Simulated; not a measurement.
KFeF3 (Pm-3m)

All numbers are calculated (PBEsol+U, U = 5.0 eV, J = 0.5 eV (Liechtenstein form) on Fe d, fully localised double counting, collinear spin, scalar-relativistic, 420 eV, PAW set soft_2 (made for PBE), 5×5×5 mesh, Gaussian smearing of 0.05 eV) with a plane-wave PAW code.

```xyz
5
Lattice="4.1198 0.0000 0.0000 0.0000 4.1198 0.0000 0.0000 0.0000 4.1198" Properties=species:S:1:pos:R:3 pbc="T T T"
K     2.0599    2.0599    2.0599
Fe    0.0000    0.0000    0.0000
F     2.0599    0.0000    0.0000
F     0.0000    2.0599    0.0000
F     0.0000    0.0000    2.0599
```

The structure is that of a cell as deposited in COD, unrelaxed.

Cell and atoms stay fixed. Atoms count from 1 in the text and from 0 in parts of the program's output.

Two runs on this cell converged from different starts. The ends of their outputs, energies left out (λ are the eigenvalues of a shell's occupation matrix):

Run A:

```
Magnetization: 4.0000 μB (25.0000 up, 21.0000 down)
Absolute magnetization: 4.0205 μB (∫|ρ↑−ρ↓|, with the PAW one-centre terms)
Per-site moments (μB) at R_I (Å): [(-0.00179, 1.20167), (3.45671, 0.84971), (0.07191, 0.84971), (0.07191, 0.84971), (0.07191, 0.84971)]
Entropy (-TS):   -0.004416 eV (-0.883 meV/atom)
Fermi energy:    8.302118 eV
--- Forces (eV/Å), atoms counted from 1 ---
  atom   1  K      0.00000000     0.00000000     0.00000000
  atom   2  Fe     0.00000000     0.00000000     0.00000000
  atom   3  F      0.00000000     0.00000000     0.00000000
  atom   4  F      0.00000000     0.00000000     0.00000000
  atom   5  F      0.00000000     0.00000000     0.00000000
--- Stress (GPa, compression-positive) ---
       -0.982962       0.000000       0.000000
        0.000000      -0.982962       0.000000
        0.000000       0.000000      -0.982962
  P = ⅓ Tr σ = -0.9830 GPa (-9.830 kbar)
--- Löwdin populations: 5 sites ---
  site symbol       q [e]    m [muB]
     0      K      8.1868     0.0012
     1     Fe     14.6516     3.7194
     2      F      7.6627     0.0919
     3      F      7.6627     0.0919
     4      F      7.6627     0.0919
--- Occupation matrices: 1 shell (run DFT+U table (all-electron-ortho-atomic); ε = 7.74e-4) ---
  Fe1 d_3D up     Tr n = 4.9898  λ = 0.996 0.996 0.999 0.999 0.999
  Fe1 d_3D dn     Tr n = 1.2552  λ = 0.077 0.077 0.367 0.367 0.367
```

Run B:

```
Magnetization: 4.0000 μB (25.0000 up, 21.0000 down)
Absolute magnetization: 4.0084 μB (∫|ρ↑−ρ↓|, with the PAW one-centre terms)
Per-site moments (μB) at R_I (Å): [(-0.00026, 1.20167), (3.45970, 0.84971), (0.05708, 0.84971), (0.04618, 0.84971), (0.05708, 0.84971)]
Fermi energy:    7.586337 eV
--- Forces (eV/Å), atoms counted from 1 ---
  atom   1  K      0.00000000     0.00000000     0.00000000
  atom   2  Fe     0.00000000     0.00000000     0.00000000
  atom   3  F      0.00000000     0.00000000     0.00000000
  atom   4  F      0.00000000     0.00000000     0.00000000
  atom   5  F      0.00000000     0.00000000     0.00000000
--- Stress (GPa, compression-positive) ---
        0.023108       0.000000      -1.162200
        0.000000       1.900833       0.000000
       -1.162200       0.000000       0.023108
  P = ⅓ Tr σ = 0.6490 GPa (6.490 kbar)
--- Löwdin populations: 5 sites ---
  site symbol       q [e]    m [muB]
     0      K      8.1892     0.0019
     1     Fe     14.6073     3.7677
     2      F      7.6754     0.0763
     3      F      7.6799     0.0645
     4      F      7.6754     0.0763
--- Occupation matrices: 1 shell (run DFT+U table (all-electron-ortho-atomic); ε = 1.07e-4) ---
  Fe1 d_3D up     Tr n = 4.9892  λ = 0.996 0.996 0.999 0.999 0.999
  Fe1 d_3D dn     Tr n = 1.2128  λ = 0.029 0.031 0.075 0.083 0.995
```

Problem. Which run lies higher in energy, by how much, and why?

Solution. Run A, by 240.1 meV/atom. Run A has no gap on the mesh (a metal), yet a whole-number cell moment of 4 μB, as a half-metal would have; run B has 6 d electrons in filled orbitals, 4 of them unpaired, the high-spin filling, a gap of 2.88 eV and a whole-number cell moment of 4 μB, as a collinear insulator must have. Run A kept 48 symmetry operations, run B 8. Run A spreads its shell electrons over partly filled bands where run B fills whole orbitals. The Hubbard term of the energy is 0.50 eV per cell in run B and 1.89 eV in run A. Of the difference of 1.20 eV per cell, the Hubbard term gives 1.39 eV and all other terms -0.19 eV, so the Hubbard term alone decides the order: the other terms favour run A. The other terms are taken on each state's own density, so they aren't the result of a run without U.

With one Fe ion in the cell, Fe moments can't oppose each other.

Run A started from atoms, symmetry kept, no search, moments Fe2 4.00 μB. Run B started from atoms, default search, moments Fe2 4.00 μB. At this level the cell was started in 11 ways. Run B holds the lowest state found for this cell, which doesn't make it the ground state. For metallic states the mesh is coarse, so energy differences carry some meV/atom. U is one value of a scan, not fitted to this compound, so the states needn't resemble the real material's. A gap on the mesh alone may shrink between mesh points.

Cost: 11 timed runs behind this (inputs of 5 atoms) needed 2.1 to 85 s of wall time each (median 4.3 s), on 4 threads of Arm Neoverse V1. Launch command: `dft run input.yaml --threads 4 --pin off --max-ram 6144MiB --backend cpu --events-out ev --progress --plain --runs-dir out`. The hosts were shared with other jobs. The program was a development build.
